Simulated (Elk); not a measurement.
# CuI (Marshite) in Elk: the effect of functional

Crystal: CuI (Marshite).

```
I Cu
1.0
     0.00000    3.03150    3.03150
     3.03150    0.00000    3.03150
     3.03150    3.03150    0.00000
I Cu
1 1
Direct
  0.00000 0.00000 0.00000
  0.75000 0.75000 0.75000
```

Alike in all runs:

| Property | Result |
| --- | --- |
| Program | Elk 11.2.3 (patched build) |
| Task | band structure |
| Potentials or basis | APW+lo |
| rgkmax | 8 |
| k mesh | 8 × 8 × 8 |
| Occupations | fermi-dirac, width 0.05 eV |
| Spin | no spin polarisation |

```tsv
functional	gap on the mesh (eV)
PBEsol	1.00
LDA	0.94
TB-mBJ	?
```

Problem. What does the run with functional TB-mBJ give?

Solution. gap on the mesh 2.27 eV.

Caveats: spin-orbit coupling is left out, which moves the levels of the heavy elements; some core charge leaks from the spheres; this is a model potential without an energy functional, so only levels have meaning (some runs).

Wall time of the runs with 2 atoms in the input: LDA band structure, 19 s; PBEsol band structure, 22 s; TB-mBJ band structure, 2.8 min. They ran on 4 threads of Arm Neoverse V1. Each time covers all that its run computed. The hosts were shared with other jobs, which can slow a run.
